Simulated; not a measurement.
# Pressure against volume: YIn₃

```xyz
4
Lattice="4.6000 0.0000 0.0000 0.0000 4.6000 0.0000 0.0000 0.0000 4.6000" Properties=species:S:1:pos:R:3 pbc="T T T"
Y     0.0000    0.0000    0.0000
In    0.0000    2.3000    2.3000
In    2.3000    0.0000    2.3000
In    2.3000    2.3000    0.0000
```

The cell is COD entry 1539399, as deposited and not checked against the literature; nothing was relaxed.

Spin–orbit coupling is left out, though it moves levels of the heavy atoms by tenths of an eV or more.

Levels of theory: DFT, PBEsol, all-electron LAPW, scalar-relativistic; DFT, PBEsol, PAW with the program's default frozen-core files, scalar-relativistic.

For LAPW: a Γ-centred 8×8×8 k mesh, Fermi–Dirac smearing of 0.08 eV, basis error target 1 meV/atom, no spin polarisation. PAW takes a cutoff of 420 eV at this cell (files made with PBE, cores remade for this functional). The runs share mesh, smearing and spin set-up. Plane-wave (PAW) pressures include the program's estimate of the Pulay term.

The cell above is scaled evenly, with fractional coordinates and shape held.

Estimate the equilibrium volume and bulk modulus that full-potential LAPW gives for this fixed shape.

V0 = 23.82 Å³/atom, B0 = 63 GPa, B0′ = 4.6, from a third-order Birch–Murnaghan fit to these pressures:
```csv
V/V(cell),V (Å³/atom),"P, LAPW (GPa)","P, PAW (GPa)","free energy over the lowest listed, PAW (meV/atom)"
0.9400,22.874,2.83,2.81,8.0
0.9800,23.847,-0.06,-0.07,0.0
1.0000,24.334,-1.28,-1.28,2.1
1.0100,24.577,-1.83,-1.84,4.5
1.0400,25.307,-3.32,-3.33,16.3
```

PAW's V0 lies -0.02 % from the all-electron value and its B0 0.0 %. Symmetry fixes shape and coordinates here, so this is the relaxed modulus.

Cost: 10 timed runs behind this (inputs of 4 atoms) needed 6.1 to 65 s of wall time each (median 32 s), on one thread of Arm Neoverse V2. Launch command: `dft run input.yaml --threads 1 --pin off --max-ram 4096MiB --backend cpu --events-out ev --progress --plain --runs-dir out`. The hosts were shared with other jobs. The program was a development build.
